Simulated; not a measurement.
LiF with Zn replacing Li: Gradients around a point defect

Defect: Zn replacing Li, cell charge +1, 54 atoms; a supercell of LiF (rock salt type, Fm-3m) built from an entry of the Crystallography Open Database (COD), with all atoms left at the host's positions.

Space group Fm-3m (No. 225); a = 12.0840 Å.

| site | Wyckoff | site symmetry | x | y | z |
| --- | --- | --- | --- | --- | --- |
| Zn | 4a | m-3m | 0.0000 | 0.0000 | 0.0000 |
| Li2 | 48h | m.m2 | 0.1667 | 0.1667 | 0.0000 |
| Li5 | 32f | .3m | 0.3333 | 0.1667 | 0.1667 |
| Li15 | 24e | 4m.m | 0.5000 | 0.5000 | 0.3333 |
| F28 | 32f | .3m | 0.1667 | 0.1667 | 0.1667 |
| F30 | 24e | 4m.m | 0.5000 | 0.5000 | 0.1667 |
| F32 | 48i | m.m2 | 0.5000 | 0.3333 | 0.3333 |
| F41 | 4b | m-3m | 0.5000 | 0.5000 | 0.5000 |

One atom of each set is listed; the run and its k-mesh use a cell of 54 atoms with edges of 8.54, 8.54, 8.54 Å.

Computed with an electronic-structure code: DFT, PBE, plane waves and PAW, scalar-relativistic, 420 eV cutoff, Γ-centred 3×3×3 k-points, Fermi–Dirac smearing 0.01 eV, cell charge +1.

Conventions: |V_zz| ≥ |V_yy| ≥ |V_xx|, η = (V_xx − V_yy)/V_zz, C_Q = eQV_zz/h.

Moments used: Q(67Zn) = 122.0 mb; Q(7Li) = -40.10 mb. A dash for C_Q marks nuclei without such a moment.

Problem. List the sites by distance from the defect with their parameters.

Solution. The run is not spin-polarised.

| site | atoms alike | distance (Å) | V_zz (10²¹ V/m²) | η | C_Q (MHz) |
| --- | --- | --- | --- | --- | --- |
| Zn | 1 | 0.00 | 0.00 | – | 0 |
| F30 | 6 | 2.01 | 4.65 | 0.00 | – |
| Li2 | 12 | 2.85 | -0.056 | 0.78 | 0.054 |
| F28 | 8 | 3.49 | 0.62 | 0.00 | – |
| Li15 | 6 | 4.03 | 0.057 | 0.00 | -0.056 |
| F32 | 12 | 4.50 | 0.60 | 0.03 | – |
| Li5 | 8 | 4.93 | <0.005 | – | ≈0 |
| F41 | 1 | 6.04 | 0.00 | – | – |

In the pure host every site is cubic and has no gradient, so all of these come from the defect and its images.

The impurity has 6 F at 2.01 Å.

The defect repeats with the cell of 54 atoms, so it feels its images. F32, Li5 and F41 lie about as near to a second image as to the first, so V_zz and η there (zeros too) aren't those beside a lone defect. A uniform background compensates the cell's charge. The cell keeps the host's lattice, and with the defect in it the PBE pressure is 6 GPa (in a charged cell this depends on the convention for the mean potential). The neighbours have not yet relaxed around the defect (largest force 0.66 eV/Å), and relaxing can change the values around it severalfold.

Time and hardware: the run behind this (54 atoms in its input) took 64 s of wall time on one thread of Arm Neoverse V1, with a peak memory of 1 GiB. Command: `dft run input.yaml --threads 1 --pin off --max-ram 3072MiB --backend cpu --events-out ev --progress --plain --runs-dir out`. The machine was shared, and the program was a development build.
